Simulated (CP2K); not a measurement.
# AlIr (Pm-3m) in CP2K: settings compared

The runs below take AlIr through band structure, with PBEsol, LDA.

Everything below comes from runs of CP2K 2026.2. Logs are shortened: lines on timing, memory, paths and dates and some standing lists are left out, and cuts for length are marked.

## Step 1: The crystal as given

Symmetry: Pm-3m, No. 221, cubic system. Conventional cell: a = 2.995 Å, b = 2.995 Å, c = 2.995 Å, α = 90.00°, β = 90.00°, γ = 90.00°. Around Ir (site symmetry m-3m) lie 8 Al at 2.59 Å. Al (site symmetry m-3m) is surrounded by 8 Ir at 2.59 Å.

The cell comes from a database or a generator and needn't be the stable form of this composition.

## Step 2: Band structure, PBEsol

alir_bands.inp reads:

```
&GLOBAL
  PROJECT alir_bands
  RUN_TYPE ENERGY_FORCE
  PRINT_LEVEL LOW
&END GLOBAL
&FORCE_EVAL
  METHOD QS
  STRESS_TENSOR ANALYTICAL
  &DFT
    BASIS_SET_FILE_NAME BASIS_MOLOPT_UZH
    POTENTIAL_FILE_NAME POTENTIAL_UZH
    &MGRID
      CUTOFF 450
      REL_CUTOFF 60
      NGRIDS 4
    &END MGRID
    &QS
      METHOD GPW
      EPS_DEFAULT 1.0E-10
    &END QS
    &KPOINTS
      SCHEME MONKHORST-PACK 9 9 9
      GAMMA_CENTERED T
      SYMMETRY T
      SYMMETRY_BACKEND SPGLIB
    &END KPOINTS
    &SCF
      SCF_GUESS ATOMIC
      EPS_SCF 1.0E-6
      MAX_SCF 100
      ADDED_MOS 13
      CHOLESKY OFF
      EPS_EIGVAL 1.0E-7
      &DIAGONALIZATION ON
        ALGORITHM STANDARD
      &END DIAGONALIZATION
      &MIXING ON
        METHOD BROYDEN_MIXING
        ALPHA 0.4
        BETA 1.5
        NBUFFER 8
      &END MIXING
      &SMEAR ON
        METHOD FERMI_DIRAC
        ELECTRONIC_TEMPERATURE [K] 580.226
      &END SMEAR
    &END SCF
    &XC
      &XC_FUNCTIONAL
        &GGA_X_PBE_SOL
        &END GGA_X_PBE_SOL
        &GGA_C_PBE_SOL
        &END GGA_C_PBE_SOL
      &END XC_FUNCTIONAL
    &END XC
    &PRINT
      &KPOINTS ON
      &END KPOINTS
      &MULLIKEN ON
      &END MULLIKEN
      &MO ON
        ENERGIES T
        OCCUPATION_NUMBERS T
        &EACH
          QS_SCF 0
        &END EACH
        ADD_LAST NUMERIC
      &END MO
      &BAND_STRUCTURE
        FILE_NAME bands.bs
        ADDED_MOS 2
        &KPOINT_SET
          UNITS B_VECTOR
          NPOINTS 6
          SPECIAL_POINT GAMMA 0.00000000 0.00000000 0.00000000
          SPECIAL_POINT X 0.00000000 0.50000000 0.00000000
          SPECIAL_POINT M 0.50000000 0.50000000 0.00000000
          SPECIAL_POINT GAMMA 0.00000000 0.00000000 0.00000000
          SPECIAL_POINT R 0.50000000 0.50000000 0.50000000
          SPECIAL_POINT X 0.00000000 0.50000000 0.00000000
        &END KPOINT_SET
        &KPOINT_SET
          UNITS B_VECTOR
          NPOINTS 6
          SPECIAL_POINT M 0.50000000 0.50000000 0.00000000
          SPECIAL_POINT R 0.50000000 0.50000000 0.50000000
        &END KPOINT_SET
      &END BAND_STRUCTURE
    &END PRINT
  &END DFT
  &SUBSYS
    &CELL
      A 2.9945548500 0.0000000000 0.0000000000
      B 0.0000000000 2.9945548500 0.0000000000
      C 0.0000000000 0.0000000000 2.9945548500
      PERIODIC XYZ
    &END CELL
    &COORD
      SCALED
      Ir  0.5000000000 0.5000000000 0.5000000000
      Al  0.0000000000 0.0000000000 0.0000000000
    &END COORD
    &KIND Ir
      BASIS_SET TZVP-MOLOPT-PBE-GTH-q17
      POTENTIAL GTH-PBE-q17
    &END KIND
    &KIND Al
      BASIS_SET TZVP-MOLOPT-PBE-GTH-q3
      POTENTIAL GTH-PBE-q3
    &END KIND
    &PRINT
      &ATOMIC_COORDINATES ON
      &END ATOMIC_COORDINATES
      &CELL ON
      &END CELL
    &END PRINT
  &END SUBSYS
  &PRINT
    &FORCES ON
    &END FORCES
    &STRESS_TENSOR ON
    &END STRESS_TENSOR
  &END PRINT
&END FORCE_EVAL
```

Potentials or basis: POTENTIAL_UZH Ir GTH-PBE-q17, Al GTH-PBE-q3; TZVP-MOLOPT-PBE-GTH basis.

On the command line:

```bash
OMP_NUM_THREADS=1 cp2k.psmp -i alir_bands.inp -o alir_bands.out
```

alir_bands.out:

```text

 CP2K| version string:                                       CP2K version 2026.2
 CP2K| Input file name                                            alir_bands.inp

 GLOBAL| Force Environment number                                              1
 GLOBAL| Basis set file name                                    BASIS_MOLOPT_UZH
 GLOBAL| Potential file name                                       POTENTIAL_UZH
 GLOBAL| MM Potential file name                                     MM_POTENTIAL
 GLOBAL| Coordinate file name                                      __STD_INPUT__
 GLOBAL| Method name                                                        CP2K
 GLOBAL| Project name                                                 alir_bands
 GLOBAL| Run type                                                   ENERGY_FORCE
 GLOBAL| FFT library                                                       FFTW3
[... 8 lines left out ...]
 GLOBAL| CPU model name                                                  UNKNOWN

 CELL| Volume [angstrom^3]:                                            26.853248
 CELL| Vector a [angstrom]:       2.995     0.000     0.000   |a| =     2.994555
 CELL| Vector b [angstrom]:       0.000     2.995     0.000   |b| =     2.994555
 CELL| Vector c [angstrom]:       0.000     0.000     2.995   |c| =     2.994555
 CELL| Angle (b,c), alpha [degree]:                                    90.000000
 CELL| Angle (a,c), beta  [degree]:                                    90.000000
 CELL| Angle (a,b), gamma [degree]:                                    90.000000
 CELL| Numerically orthorhombic:                                             YES
 CELL| Periodicity                                                           XYZ

 CELL_REF| Volume [angstrom^3]:                                        26.853248
 CELL_REF| Vector a [angstrom     2.995     0.000     0.000   |a| =     2.994555
 CELL_REF| Vector b [angstrom     0.000     2.995     0.000   |b| =     2.994555
 CELL_REF| Vector c [angstrom     0.000     0.000     2.995   |c| =     2.994555
 CELL_REF| Angle (b,c), alpha [degree]:                                90.000000
 CELL_REF| Angle (a,c), beta  [degree]:                                90.000000
 CELL_REF| Angle (a,b), gamma [degree]:                                90.000000
 CELL_REF| Numerically orthorhombic:                                         YES
 CELL_REF| Periodicity                                                       XYZ

[... 8 lines left out ...]
 TOTAL NUMBERS AND MAXIMUM NUMBERS

  Total number of            - Atomic kinds:                                   2
                             - Atoms:                                          2
                             - Shell sets:                                     2
                             - Shells:                                        18
                             - Primitive Cartesian functions:                 11
                             - Cartesian basis functions:                     59
                             - Spherical basis functions:                     52

  Maximum angular momentum of- Orbital basis functions:                        3
                             - Local part of the GTH pseudopotential:          2
                             - Non-local part of the GTH pseudopotential:      4

 MODULE QUICKSTEP: ATOMIC COORDINATES IN ANGSTROM

   Atom Kind Element         X             Y             Z       Z(eff)     Mass
      1    1 Ir   77      1.497277      1.497277      1.497277  17.0000 192.2170
      2    2 Al   13      0.000000      0.000000      0.000000   3.0000  26.9815

 SCF PARAMETERS         Density guess:                                    ATOMIC
                        --------------------------------------------------------
                        max_scf:                                             100
[... 7 lines left out ...]
                        --------------------------------------------------------
                        level_shift [a.u.]:                             0.000000
                        added MOs                                        13    0
                        --------------------------------------------------------
                        Mixing method:                            BROYDEN_MIXING
[... 11 lines left out ...]
 *******************************************************************************
 BRILLOUIN| K-point scheme                                        Monkhorst-Pack
 BRILLOUIN| K-Point grid                                             9    9    9
 BRILLOUIN| Gamma-centered k-point mesh                                     ON
 BRILLOUIN| K-point symmetry accuracy                               0.100000E-05
 BRILLOUIN| K-Point point group symmetrization                                ON
 BRILLOUIN| Symmetry backend                                             SPGLIB
 BRILLOUIN| Symmetry reduction method                                    SPGLIB
 BRILLOUIN| Wavefunction type                                            COMPLEX
 BRILLOUIN| List of Kpoints [2 Pi/Bohr]                                       35
 BRILLOUIN| Number           Weight            X              Y              Z
 BRILLOUIN|     1           0.01097       -0.44444       -0.44444       -0.44444
 BRILLOUIN|     2           0.03292       -0.44444       -0.44444       -0.33333
 BRILLOUIN|     3           0.03292       -0.44444       -0.44444       -0.22222
 BRILLOUIN|     4           0.03292       -0.44444       -0.44444       -0.11111
 BRILLOUIN|     5           0.01646       -0.44444       -0.44444        0.00000
 BRILLOUIN|     6           0.03292       -0.44444       -0.33333       -0.33333
[... 27 lines left out ...]
 BRILLOUIN|    34           0.00823       -0.11111        0.00000        0.00000
 BRILLOUIN|    35           0.00137        0.00000        0.00000        0.00000
 *******************************************************************************

 Extrapolation method: initial_guess

 Number of electrons:                                                         20
 Number of occupied orbitals:                                                 10
 Number of molecular orbitals:                                                23

 Number of orbital functions:                                                 52
 Number of independent orbital functions:                                     52

 SCF WAVEFUNCTION OPTIMIZATION

  Step     Update method      Time    Convergence         Total energy    Change
  ------------------------------------------------------------------------------
     1 NoMix/Diag. 0.40E+00    5.9     1.47498423      -107.9718682391 -1.08E+02
     2 Broy./Diag. 0.40E+00    4.3     0.01160883      -107.7161374569  2.56E-01
     3 Broy./Diag. 0.40E+00    4.3     0.01502638      -107.3436984778  3.72E-01
     4 Broy./Diag. 0.40E+00    4.3     0.01199388      -107.1581209447  1.86E-01
     5 Broy./Diag. 0.40E+00    4.4     0.00092323      -107.2293166398 -7.12E-02
     6 Broy./Diag. 0.40E+00    4.4     0.00339095      -107.2126300629  1.67E-02
     7 Broy./Diag. 0.40E+00    4.4     0.00019312      -107.2132861297 -6.56E-04
     8 Broy./Diag. 0.40E+00    4.3     0.00013760      -107.2125717622  7.14E-04
     9 Broy./Diag. 0.40E+00    4.7     0.00001721      -107.2127982916 -2.27E-04
    10 Broy./Diag. 0.40E+00    4.7     0.00000766      -107.2127876275  1.07E-05
    11 Broy./Diag. 0.40E+00    4.7     0.00000212      -107.2127920721 -4.44E-06
    12 Broy./Diag. 0.40E+00    4.4     0.00000021      -107.2127945779 -2.51E-06

  *** SCF run converged in    12 steps ***

  Electronic density on regular grids:        -20.0000000000        0.0000000000
  Core density on regular grids:               19.9999999980       -0.0000000020
  Total charge density on r-space grids:       -0.0000000020
  Total charge density g-space grids:          -0.0000000020

  Overlap energy of the core charge distribution:               0.00000000005066
  Self energy of the core charge distribution:               -165.30407987601234
  Core Hamiltonian energy:                                     36.81941581240346
  Hartree energy:                                              32.68247701024294
  Exchange-correlation energy:                                -11.41050143237845
  Electronic entropic energy:                                  -0.00010609221297
  Fermi energy:                                                 0.52525887899024

  Total energy:                                              -107.21279457786231
  Total energy (extrapolated to T->0):                       -107.21274153175582

 MO| EIGENVALUES AND OCCUPATION NUMBERS FOR K POINT 1
 MO|
 MO|  Index      Eigenvalue [a.u.]        Eigenvalue [eV]             Occupation
 MO|      1              -2.869434             -78.081281               2.000000
 MO|      2              -1.304467             -35.496358               2.000000
 MO|      3              -1.304456             -35.496058               2.000000
 MO|      4              -1.304456             -35.496058               2.000000
 MO|      5               0.273037               7.429721               2.000000
 MO|      6               0.280799               7.640929               2.000000
[... 15 lines left out ...]
 MO|     22               1.481814              40.322208               0.000000
 MO|     23               1.677197              45.638852               0.000000
 MO| Sum:                                                              17.999990
 MO| E(Fermi):            0.525259 a.u.         14.293021 eV
[... 362 lines left out ...]
 MO|      3              -1.300095             -35.377389               2.000000
 MO|      4              -1.299351             -35.357147               2.000000
 MO|      5               0.203201               5.529376               2.000000
 MO|      6               0.267033               7.266337               2.000000
[... 15 lines left out ...]
 MO|     22               1.522264              41.422921               0.000000
 MO|     23               1.553096              42.261899               0.000000
 MO| Sum:                                                              20.002080
 MO| E(Fermi):            0.525259 a.u.         14.293021 eV

 [... the levels of further k-points ...]

 !-----------------------------------------------------------------------------!
                     Mulliken Population Analysis

 #  Atom  Element  Kind  Atomic population                           Net charge
       1     Ir       1         17.334615                             -0.334615
       2     Al       2          2.665385                              0.334615
 # Total charge                             20.000000                  0.000000

 !-----------------------------------------------------------------------------!

 KPOINTS| Band Structure Calculation
 KPOINTS| Number of k-point sets                                               2
 KPOINTS| Number of added MOs/bands                                            2
 KPOINTS| Number of k-points in set    1                                      31
 KPOINTS| In units of b-vector [2pi/Bohr]
 KPOINTS| Special point     1       GAMMA     0.000000     0.000000     0.000000
 KPOINTS| Special point     2           X     0.000000     0.500000     0.000000
 KPOINTS| Special point     3           M     0.500000     0.500000     0.000000
 KPOINTS| Special point     4       GAMMA     0.000000     0.000000     0.000000
 KPOINTS| Special point     5           R     0.500000     0.500000     0.500000
 KPOINTS| Special point     6           X     0.000000     0.500000     0.000000
 KPOINTS| Number of k-points in set    2                                       7
 KPOINTS| In units of b-vector [2pi/Bohr]
 KPOINTS| Special point     1           M     0.500000     0.500000     0.000000
 KPOINTS| Special point     2           R     0.500000     0.500000     0.500000

 ENERGY| Total FORCE_EVAL ( QS ) energy [hartree]           -107.212794104388365

 FORCES| Atomic forces [hartree/bohr]
 FORCES|   Atom     x               y               z               |f|
 FORCES|      1 -9.45902050E-13 -9.53143559E-13 -9.24234030E-13   1.63016008E-12
 FORCES|      2  2.14395725E-12  2.14648655E-12  2.13287903E-12   3.70852129E-12
 FORCES| Sum     1.19805520E-12  1.19334299E-12  1.20864500E-12
 FORCES| Total atomic force                                       2.07851545E-12

 STRESS| Analytical stress tensor [bar]
 STRESS|                        x                   y                   z
 STRESS|      x        2.86863464645E+03   2.01131291727E-05   2.01031424970E-05
 STRESS|      y        2.01131291727E-05   2.86863464659E+03   2.00917093978E-05
 STRESS|      z        2.01031424970E-05   2.00917093978E-05   2.86863464654E+03
 STRESS| 1/3 Trace                                             2.86863464653E+03
 STRESS| Determinant                                           2.36061802080E+10

 STRESS| Eigenvectors and eigenvalues of the analytical stress tensor [bar]
 STRESS|                        1                   2                   3
 STRESS| Eigenvalues   2.86863462640E+03   2.86863462644E+03   2.86863468673E+03
 STRESS|      x           0.708319582989     -0.405941375116      0.577490232232
 STRESS|      y          -0.705886222258     -0.410614200278      0.577166024431
 STRESS|      z          -0.002830120248      0.816460396161      0.577394502849
```

It took 67 s on 1 thread of Arm Neoverse V2, shared host; peak memory 0.31 GiB.

What came out:

| Quantity | Value |
| --- | --- |
| Free energy | -2917.4085 eV |
| Pressure | 0.3 GPa |
| Band gap on the k mesh | none (metal or under the smearing width) |
| Mulliken charges | Ir -0.33; Al +0.33 e |

Levels at the corners of the path, in eV from the Fermi level:
| point | band 6 | band 7 | band 8 | band 9 | band 10 | band 11 | band 12 | band 13 | band 14 | band 15 |
| --- | --- | --- | --- | --- | --- | --- | --- | --- | --- | --- |
| Γ | -5.85 | -5.85 | -1.73 | -1.73 | -1.73 | 4.22 | 4.22 | 4.22 | 10.66 | 10.66 |
| X | -7.29 | -5.05 | -3.68 | -3.68 | -1.43 | 0.33 | 6.37 | 9.12 | 9.12 | 11.32 |
| M | -5.75 | -3.27 | -3.27 | -3.23 | -3.23 | -0.17 | 2.29 | 5.19 | 8.90 | 12.67 |
| Γ | -5.85 | -5.85 | -1.73 | -1.73 | -1.73 | 4.22 | 4.22 | 4.22 | 10.66 | 10.66 |
| R | -6.77 | -6.77 | -0.06 | -0.06 | 0.97 | 1.93 | 1.93 | 1.93 | 6.61 | 7.75 |
| X | -7.29 | -5.05 | -3.68 | -3.68 | -1.43 | 0.33 | 6.37 | 9.12 | 9.12 | 11.32 |
| M | -5.75 | -3.27 | -3.27 | -3.23 | -3.23 | -0.17 | 2.29 | 5.19 | 8.90 | 12.67 |
| R | -6.77 | -6.77 | -0.06 | -0.06 | 0.97 | 1.93 | 1.93 | 1.93 | 6.61 | 7.75 |

Caveat: Mulliken charges move with the basis; the potentials were made for another functional, which shifts forces and pressure; spin-orbit coupling is left out, which moves the levels of the heavy elements; the basis of atomic orbitals isn't converged, which shifts pressures, moduli and gaps.

## Step 3: Band structure, LDA

alir_bands.inp: that of step 2 with these lines changed.

```diff
@@ -10,3 +10,3 @@
     BASIS_SET_FILE_NAME BASIS_MOLOPT_UZH
-    POTENTIAL_FILE_NAME POTENTIAL_UZH
+    POTENTIAL_FILE_NAME GTH_POTENTIALS
     &MGRID
@@ -18,3 +18,3 @@
       METHOD GPW
-      EPS_DEFAULT 1.0E-10
+      EPS_DEFAULT 1.0E-9
     &END QS
@@ -44,3 +44,3 @@
         METHOD FERMI_DIRAC
-        ELECTRONIC_TEMPERATURE [K] 580.226
+        ELECTRONIC_TEMPERATURE [K] 116.045
       &END SMEAR
@@ -49,6 +49,6 @@
       &XC_FUNCTIONAL
-        &GGA_X_PBE_SOL
-        &END GGA_X_PBE_SOL
-        &GGA_C_PBE_SOL
-        &END GGA_C_PBE_SOL
+        &LDA_X
+        &END LDA_X
+        &LDA_C_PW
+        &END LDA_C_PW
       &END XC_FUNCTIONAL
@@ -70,3 +70,3 @@
         FILE_NAME bands.bs
-        ADDED_MOS 2
+        ADDED_MOS 4
         &KPOINT_SET
@@ -98,4 +98,3 @@
     &COORD
-      SCALED
-      Ir  0.5000000000 0.5000000000 0.5000000000
+      Ir  1.4972774250 1.4972774250 1.4972774250
       Al  0.0000000000 0.0000000000 0.0000000000
@@ -104,3 +103,3 @@
       BASIS_SET TZVP-MOLOPT-PBE-GTH-q17
-      POTENTIAL GTH-PBE-q17
+      POTENTIAL GTH-PADE-q17
     &END KIND
@@ -108,3 +107,3 @@
       BASIS_SET TZVP-MOLOPT-PBE-GTH-q3
-      POTENTIAL GTH-PBE-q3
+      POTENTIAL GTH-PADE-q3
     &END KIND
@@ -115,2 +114,4 @@
       &END CELL
+      &SYMMETRY ON
+      &END SYMMETRY
     &END PRINT
```

Potentials or basis: GTH_POTENTIALS Ir GTH-PADE-q17, Al GTH-PADE-q3; TZVP-MOLOPT-PBE-GTH basis.

On the command line:

```bash
OMP_NUM_THREADS=1 cp2k.psmp -i alir_bands.inp -o alir_bands.out
```

It took 52 s on 1 thread of Arm Neoverse V2, shared host; peak memory 0.29 GiB.

Results (log left out):

- Free energy: -2931.1358 eV
- Pressure: -16.1 GPa
- Band gap on the k mesh: none (metal or under the smearing width)
- Mulliken charges: Ir -0.24; Al +0.24 e

Levels at the corners of the path, in eV from the Fermi level:
| point | band 6 | band 7 | band 8 | band 9 | band 10 | band 11 | band 12 | band 13 | band 14 | band 15 |
| --- | --- | --- | --- | --- | --- | --- | --- | --- | --- | --- |
| Γ | -6.00 | -6.00 | -1.77 | -1.77 | -1.77 | 4.03 | 4.03 | 4.03 | 10.68 | 10.68 |
| X | -7.53 | -5.18 | -3.80 | -3.80 | -1.44 | 0.26 | 6.48 | 9.17 | 9.17 | 11.35 |
| M | -6.01 | -3.46 | -3.46 | -3.31 | -3.31 | -0.15 | 1.99 | 5.15 | 8.61 | 12.75 |
| Γ | -6.00 | -6.00 | -1.77 | -1.77 | -1.77 | 4.03 | 4.03 | 4.03 | 10.68 | 10.68 |
| R | -6.98 | -6.98 | -0.06 | -0.06 | 0.64 | 1.88 | 1.88 | 1.88 | 5.85 | 7.84 |
| X | -7.53 | -5.18 | -3.80 | -3.80 | -1.44 | 0.26 | 6.48 | 9.17 | 9.17 | 11.35 |
| M | -6.01 | -3.46 | -3.46 | -3.31 | -3.31 | -0.15 | 1.99 | 5.15 | 8.61 | 12.75 |
| R | -6.98 | -6.98 | -0.06 | -0.06 | 0.64 | 1.88 | 1.88 | 1.88 | 5.85 | 7.84 |

Caveat: Mulliken charges move with the basis; so large a pressure means that the cell lies far from this level's equilibrium, or that cutoff or potentials fall short; spin-orbit coupling is left out, which moves the levels of the heavy elements; the basis of atomic orbitals isn't converged, which shifts pressures, moduli and gaps.
